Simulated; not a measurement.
**Two states of GdB₂Rh₃**

```
B Gd Rh
1.0
     5.40756    0.00000    0.00000
    -2.70378    4.68309    0.00000
     0.00000    0.00000    3.11463
B Gd Rh
2 1 3
Direct
  0.33330 0.66670 0.00000
  0.66660 0.33330 0.00000
  0.00000 0.00000 0.00000
  0.50000 0.00000 0.50000
  0.50000 0.50000 0.50000
  0.00000 0.50000 0.50000
```

Level: PBE; 420 eV; 5×5×8 Γ-centred mesh; fermi-dirac occupations (width 0.1 eV); the program, fixed geometry.

State A: Gd3 up (collinear spin). State B: no moments (no spin polarisation).

Task: Compare the two self-consistent states.

Result: State A is lower by 1258.7 meV an atom at zero smearing; in free energy at this smearing B lies +1194.0 meV an atom from A.

| state | free energy (meV/atom) | largest moment in a small sphere (μB) | net moment (μB/cell) | gap on mesh (eV) | pressure (GPa) | largest force (eV/Å) |
| --- | --- | --- | --- | --- | --- | --- |
| A | 0.0 | 6.99 | 7.04 | metal | 3.5 | 0.00 |
| B | 1194.0 | 0.00 | 0.00 | metal | 2.2 | 0.00 |

Origin: a database entry at a rescaled volume. Caveats: f shells without a U or exact exchange are poorly placed; open f shell without moments.

Of two timed runs behind this (inputs of 6 atoms), the shorter needed 72 s of wall time and the longer 1.8 min, on one thread (processor not recorded). The program was a development build.
